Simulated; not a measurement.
## LiMg3: what symmetry allows forces and stress to be

```
CELL_PARAMETERS angstrom
-2.19348 2.16446 4.14374
2.19348 -2.23336 4.18066
2.19348 2.23336 -4.18066
ATOMIC_POSITIONS crystal
Li 0.00000 0.98045 0.98045
Mg 0.50000 0.48272 0.98272
Mg 0.24103 0.77351 0.50435
Mg 0.75897 0.26332 0.53248
```

The calculation used DFT PBE, scalar-relativistic, plane waves, PAW.

Settings: cutoff 420 eV, Γ-centred mesh 12×12×12 on the computed 4-atom cell, Gaussian smearing of 0.10 eV; no spin polarisation.

This distorted cell has space group C2, with 2 operations.

**Question.** Without a calculation: in which directions can each atom feel a force?

**Answer.** A force must be left unchanged by every operation that keeps its atom in place, so it lies in the space that those operations leave fixed. Atoms that the group maps onto each other feel forces of one size.
```csv
atom,site symmetry,operations at the site,equivalent to atom,allowed force (Cartesian)
Li1,2,2,1,"along (1.00, 0.00, 0.00)"
Mg2,2,2,2,"along (1.00, 0.00, 0.00)"
Mg3,1,1,3,any direction
Mg4,1,1,3,any direction
```

That leaves 5 independent force components of 12, tied by 1 condition that the forces sum to zero, so 4 remain. A relaxation in this cell that keeps the symmetry moves the atoms in these directions alone.

**Question.** And the stress tensor?

**Answer.** It must be invariant under the point group, which leaves 4 independent components: xz, xy vanish.

**Question.** Do the computed values obey this?

**Answer.** Yes. Forces (eV/Å):
```
Li1  0.223  0.000  0.000
Mg2  0.431  0.000  0.000
Mg3 -0.327  0.328 -0.134
Mg4 -0.327 -0.328  0.134
```

Stress (GPa, compression positive, xx yy zz yz xz xy): 3.89 2.99 3.57 0.91 0.00 0.00. The program imposes the same operations on density, forces and stress, so this confirms the analysis and is no independent test of the calculation.

The PBE single point behind this (4 atoms in its input) took 64 s on one thread (processor not recorded). The program was a development build.
